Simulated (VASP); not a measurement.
# Sr3SnO (Pm-3m) in VASP: notebook, part 4 of 4

VASP 6.6.1. The steps go on from the part before.

## (6) Band structure, PBE

File INCAR:

```
SYSTEM = Sr3SnO
PREC = Accurate
ENCUT = 520
EDIFF = 1E-6
ISMEAR = -1
SIGMA = 0.05
LREAL = .FALSE.
LASPH = .TRUE.
NELM = 60
ALGO = Normal
ISIF = 2
LWAVE = .FALSE.
LCHARG = .FALSE.
GGA = PE
NBANDS = 33
```

File KPOINTS:

```
regular mesh
0
G
  5 5 5
  0 0 0
```

File POSCAR:

```
Sr3SnO
1.0
    5.1200000000      0.0000000000      0.0000000000
    0.0000000000      5.1200000000      0.0000000000
    0.0000000000      0.0000000000      5.1200000000
Sn Sr O
1 3 1
Direct
    0.0000000000      0.0000000000      0.0000000000
    0.5000000000      0.5000000000      0.0000000000
    0.5000000000      0.0000000000      0.5000000000
    0.0000000000      0.5000000000      0.5000000000
    0.5000000000      0.5000000000      0.5000000000
```

File KPOINTS_OPT:

```
path GXMGRX,MR
10
line-mode
reciprocal
 0.0000000000  0.0000000000  0.0000000000  G
 0.0000000000  0.5000000000  0.0000000000  X

 0.0000000000  0.5000000000  0.0000000000  X
 0.5000000000  0.5000000000  0.0000000000  M

 0.5000000000  0.5000000000  0.0000000000  M
 0.0000000000  0.0000000000  0.0000000000  G

 0.0000000000  0.0000000000  0.0000000000  G
 0.5000000000  0.5000000000  0.5000000000  R

 0.5000000000  0.5000000000  0.5000000000  R
 0.0000000000  0.5000000000  0.0000000000  X

 0.5000000000  0.5000000000  0.0000000000  M
 0.5000000000  0.5000000000  0.5000000000  R
```

Potentials or basis: VASP PAW PBE potentials, release 64 (Sn_d, Sr_sv, O).

Launch:

```console
$ cat potpaw_PBE.64/Sn_d/POTCAR potpaw_PBE.64/Sr_sv/POTCAR potpaw_PBE.64/O/POTCAR > POTCAR
$ mpirun -np 1 vasp_std > vasp.out
```

OUTCAR:

```text
SYSTEM = Sr3SnO
   PREC = Accurate
   ENCUT = 520
   EDIFF = 1E-6
   ISMEAR = -1
   LREAL = .FALSE.
   LASPH = .TRUE.
   NELM = 60
   ISIF = 2
   GGA = PE

 ion  position               nearest neighbor table
   1  0.000  0.000  0.000-   2 3.62   3 3.62   4 3.62   3 3.62   4 3.62   2 3.62   4 3.62   4 3.62
                             2 3.62   3 3.62   3 3.62   2 3.62
   2  0.500  0.500  0.000-   5 2.56   5 2.56   4 3.62   1 3.62   3 3.62   4 3.62   3 3.62   1 3.62
                             3 3.62   3 3.62   1 3.62   4 3.62   4 3.62   1 3.62
   3  0.500  0.000  0.500-   5 2.56   5 2.56   4 3.62   1 3.62   1 3.62   2 3.62   2 3.62   4 3.62
                             2 3.62   2 3.62   1 3.62   4 3.62   1 3.62   4 3.62
   4  0.000  0.500  0.500-   5 2.56   5 2.56   3 3.62   1 3.62   1 3.62   2 3.62   1 3.62   3 3.62
                             1 3.62   2 3.62   3 3.62   2 3.62   2 3.62   3 3.62
   5  0.500  0.500  0.500-   2 2.56   3 2.56   4 2.56   2 2.56   3 2.56   4 2.56

  LATTYP: Found a simple cubic cell.
 ALAT       =     5.1200000000

  Lattice vectors:

 A1 = (   5.1200000000,   0.0000000000,   0.0000000000)
 A2 = (   0.0000000000,   5.1200000000,   0.0000000000)
 A3 = (   0.0000000000,   0.0000000000,   5.1200000000)
[... 170 lines left out ...]
 cond. band min:       4.5407008381   @ k =   0.0000   0.0000   0.0000
 fundamental gap:      0.2670611886
 Fermi energy:         4.4732467922

 k-point     1 :       0.0000    0.0000    0.0000
  band No.  band energies     occupation
      1     -31.4934      2.00000
      2     -31.3663      2.00000
      3     -31.3663      2.00000
      4     -16.0227      2.00000
      5     -16.0227      2.00000
      6     -16.0227      2.00000
[... 349 lines left out ...]
     32       8.0703      0.00000
     33       9.0058      0.00000

------------------------ aborting loop because EDIFF is reached ----------------------------------------

  FORCE on cell =-STRESS in cart. coord.  units (eV):
  Direction    XX          YY          ZZ          XY          YZ          ZX
  --------------------------------------------------------------------------------------
  -------------------------------------------------------------------------------------
  Total        1.3720645      1.3720645      1.3720645     -0.0000000     -0.0000000     -0.0000000
  in kB       16.3785421     16.3785421     16.3785421     -0.0000000     -0.0000000     -0.0000000
  external PRESSURE =      16.3785421 kB  Pullay stress =       0.0000000 kB

 VOLUME and BASIS-vectors are now :
 -----------------------------------------------------------------------------
  energy-cutoff  :      520.00
  volume of cell :      134.22
      direct lattice vectors                 reciprocal lattice vectors
     5.120000000  0.000000000  0.000000000     0.195312500  0.000000000  0.000000000
     0.000000000  5.120000000  0.000000000     0.000000000  0.195312500  0.000000000
     0.000000000  0.000000000  5.120000000     0.000000000  0.000000000  0.195312500

 POSITION                                       TOTAL-FORCE (eV/Angst)
 -----------------------------------------------------------------------------------
      0.00000      0.00000      0.00000         0.000000      0.000000      0.000000
      2.56000      2.56000      0.00000         0.000000      0.000000      0.000000
      2.56000      0.00000      2.56000         0.000000      0.000000      0.000000
      0.00000      2.56000      2.56000         0.000000      0.000000      0.000000
      2.56000      2.56000      2.56000         0.000000      0.000000      0.000000
 -----------------------------------------------------------------------------------
    total drift:                                0.000000      0.000000     -0.000000

  FREE ENERGIE OF THE ION-ELECTRON SYSTEM (eV)
  ---------------------------------------------------
  free  energy   TOTEN  =       -21.2258968476 eV

  energy  without entropy=      -21.2232957965  energy(sigma->0) =      -21.22459632
```

OSZICAR:

```text
N       E                     dE             d eps       ncg     rms          rms(c)
DAV:   1     0.488484422255E+03    0.48848E+03   -0.23621E+04   660   0.162E+03
DAV:   2     0.401848735293E+02   -0.44830E+03   -0.42368E+03   693   0.440E+02
DAV:   3    -0.198952955815E+02   -0.60080E+02   -0.59076E+02   902   0.145E+02
DAV:   4    -0.238663940938E+02   -0.39711E+01   -0.39425E+01   968   0.322E+01
DAV:   5    -0.240648601740E+02   -0.19847E+00   -0.19829E+00  1096   0.650E+00    0.278E+01
DAV:   6    -0.213231717841E+02    0.27417E+01   -0.15648E+01   843   0.129E+01    0.243E+01
DAV:   7    -0.212513998291E+02    0.71772E-01   -0.14409E+00   900   0.512E+00    0.129E+01
DAV:   8    -0.212245636910E+02    0.26836E-01   -0.24135E-01   919   0.291E+00    0.948E-01
DAV:   9    -0.212245642020E+02   -0.51108E-06   -0.39056E-02   984   0.749E-01    0.350E-01
DAV:  10    -0.212258780349E+02   -0.13138E-02   -0.61160E-03   856   0.357E-01    0.205E-01
[... 54 further cycles ...]
DAV:   1    -0.111272063735E+04   -0.15492E+05      676
DAV:   2    -0.544707717337E+04   -0.43344E+04      693
DAV:   3    -0.602338946986E+04   -0.57631E+03      992
DAV:   4    -0.605654247082E+04   -0.33153E+02      904
DAV:   5    -0.605930382068E+04   -0.27613E+01     1128
DAV:   6    -0.605935712703E+04   -0.53306E-01      942
DAV:   7    -0.605935870410E+04   -0.15771E-02     1040
DAV:   8    -0.605935877353E+04   -0.69432E-04      940
DAV:   9    -0.605935877733E+04   -0.38063E-05      632
DAV:  10    -0.605935877763E+04   -0.29022E-06      590
```

stdout:

```text
POSCAR found type information on POSCAR SnSrO
 POSCAR found :  3 types and       5 ions
 scaLAPACK will be used
 LDA part: xc-table for (Slater+PW92), standard interpolation
 POSCAR, INCAR and KPOINTS ok, starting setup
 FFT: planning ... GRIDC
 FFT: planning ... GRID_SOFT
 FFT: planning ... GRID
 WAVECAR not read
 entering main loop
 Start KPOINTS_OPT (optional k-point list driver)
k-point batch [1-10\60]
k-point batch [11-20\60]
k-point batch [21-30\60]
k-point batch [31-40\60]
k-point batch [41-50\60]
k-point batch [51-60\60]
```

Run time: 2.9 min. Hardware: 1 thread of Intel Xeon Platinum 8488C (Sapphire Rapids), shared host; peak memory 0.25 GiB.

Results:

```
Free energy             : -21.2259 eV
Pressure                : 1.6 GPa
Band gap along the path : none (metal or under the smearing width)
```

Levels at the corners of the path, in eV from the Fermi level:
```tsv
point	band 21	band 22	band 23	band 24	band 25	band 26	band 27	band 28	band 29	band 30
Γ	-3.52	-3.52	-0.20	-0.20	0.07	0.07	0.07	0.57	0.57	0.57
X	-3.65	-3.65	-2.94	-0.88	-0.88	1.08	1.09	2.25	2.39	2.73
X	-3.65	-3.65	-2.94	-0.88	-0.88	1.08	1.09	2.25	2.39	2.73
M	-4.81	-3.79	-2.02	-2.02	-1.18	1.61	2.22	2.22	2.25	2.25
M	-4.81	-3.79	-2.02	-2.02	-1.18	1.61	2.22	2.22	2.25	2.25
Γ	-3.52	-3.52	-0.20	-0.20	0.07	0.07	0.07	0.57	0.57	0.57
Γ	-3.52	-3.52	-0.20	-0.20	0.07	0.07	0.07	0.57	0.57	0.57
R	-4.94	-4.94	-1.09	-1.09	-1.09	0.85	0.85	0.85	2.81	2.81
R	-4.94	-4.94	-1.09	-1.09	-1.09	0.85	0.85	0.85	2.81	2.81
X	-3.65	-3.65	-2.94	-0.88	-0.88	1.08	1.09	2.25	2.39	2.73
M	-4.81	-3.79	-2.02	-2.02	-1.18	1.61	2.22	2.22	2.25	2.25
R	-4.94	-4.94	-1.09	-1.09	-1.09	0.85	0.85	0.85	2.81	2.81
```

Caveat: spin-orbit coupling is left out, which moves the levels of the heavy elements.

## (7) Band structure, LAK

File INCAR:

```
SYSTEM = Sr3SnO
PREC = Accurate
ENCUT = 520
EDIFF = 1E-6
ISMEAR = -1
SIGMA = 0.05
LREAL = .False.
LASPH = .True.
NELM = 80
ALGO = Normal
ISIF = 2
LWAVE = .False.
LCHARG = .False.
METAGGA = LAK
LMIXTAU = .True.
```

File KPOINTS:

```
regular mesh
0
Gamma
  5 5 5
  0 0 0
```

POSCAR is that of step 6.

KPOINTS_OPT: that of step 6 with these lines changed.

```diff
@@ -1,3 +1,3 @@
 path GXMGRX,MR
-10
+15
 line-mode
```

Launch:

```console
$ cat potpaw_PBE.64/Sn_d/POTCAR potpaw_PBE.64/Sr_sv/POTCAR potpaw_PBE.64/O/POTCAR > POTCAR
$ mpirun -np 1 vasp_std > vasp.out
```

Wall time 13 min (1 thread of Intel Xeon Platinum 8259CL at 2.50GHz (Skylake/Cascade Lake), shared host); peak memory 0.31 GiB.

It converged, with:

```yaml
Free_energy: 75.2888 eV
Pressure: 2.5 GPa
Band_gap_along_the_path: none (metal or under the smearing width)
```

Levels at the corners of the path, in eV from the Fermi level:
```tsv
point	band 23	band 24	band 25	band 26	band 27	band 28
Γ	-0.08	-0.08	0.01	0.01	0.01	0.83
X	-3.04	-0.94	-0.94	1.19	1.42	2.72
X	-3.04	-0.94	-0.94	1.19	1.42	2.72
M	-2.16	-2.16	-1.27	2.04	2.54	2.54
M	-2.16	-2.16	-1.27	2.04	2.54	2.54
Γ	-0.08	-0.08	0.01	0.01	0.01	0.83
Γ	-0.08	-0.08	0.01	0.01	0.01	0.83
R	-1.26	-1.26	-1.26	1.15	1.15	1.15
R	-1.26	-1.26	-1.26	1.15	1.15	1.15
X	-3.04	-0.94	-0.94	1.19	1.42	2.72
M	-2.16	-2.16	-1.27	2.04	2.54	2.54
R	-1.26	-1.26	-1.26	1.15	1.15	1.15
```

Caveat: the PAW data sets were made with another functional, which shifts forces and pressure a little; spin-orbit coupling is left out, which moves the levels of the heavy elements.

## (8) The runs side by side

```csv
level,potentials or basis,cutoff (eV),pressure (GPa)
PBE,"VASP PAW PBE potentials, release 64 (Sn, Sr_sv, O)",500,1.7
PBE,"VASP PAW PBE potentials, release 64 (Sn_d_GW, Sr_sv_GW, O_GW)",600,-
PBE,"VASP PAW PBE potentials, release 64 (Sn_d_GW, Sr_sv_GW, O_GW)",550,1.4
LDA,"VASP PAW LDA potentials, release 64 (Sn_d, Sr_sv, O)",520,-
PBE,"VASP PAW PBE potentials, release 64 (Sn_d, Sr_sv, O)",520,1.6
LAK,"VASP PAW PBE potentials, release 64 (Sn_d, Sr_sv, O)",520,2.5
```

Alike in all rows: task band structure; no spin polarisation; cell as given; k mesh 5 × 5 × 5; smearing fermi-dirac 0.05 eV.

Caveats: spin-orbit coupling is left out, which moves the levels of the heavy elements; the PAW data sets were made with another functional, which shifts forces and pressure a little (some runs).

Absolute energies hang on the potentials; compare differences alone.
